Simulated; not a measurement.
Crystal: NbB2.

```
Nb B
1.0
     3.08600    0.00000    0.00000
    -1.54300    2.67255    0.00000
     0.00000    0.00000    3.30600
Nb B
1 2
Direct
  0.00000 0.00000 0.00000
  0.66667 0.33333 0.50000
  0.33333 0.66667 0.50000
```

Base run:

* Program: an electronic-structure code
* Functional: r2SCAN
* Potentials or basis: built-in PAW
* Cutoff: 500 eV (not typed: the program's choice for these potentials)
* k mesh: 10 × 10 × 8
* Occupations: fermi-dirac, width 0.05 eV
* Spin: no spin polarisation
* Hubbard terms: Nb d U = 2 eV

Its results: band gap on the k mesh none (metal or under the smearing width); pressure 5.4 GPa.

Problem. The run is repeated on the same cell with these changes: hubbard terms from Nb d U = 2 eV to Nb d U = 4 eV. What comes out?

Solution. Band gap on the k mesh none (metal or under the smearing width); pressure 6.1 GPa.

Caveats: U without spin polarisation on a metal has little footing; the PAW data sets come from PBE, with cores solved anew for the run's functional, which leaves a small shift of forces and pressure; the U is typed as a test and isn't derived for this compound.

Run times: of two timed runs behind this (r2SCAN+U band structure; inputs of 3 atoms), the shorter took 5.2 s of wall time and the longer 5.7 s, on 2 threads of Arm Neoverse V1. The hosts were shared, and the program was a development build.
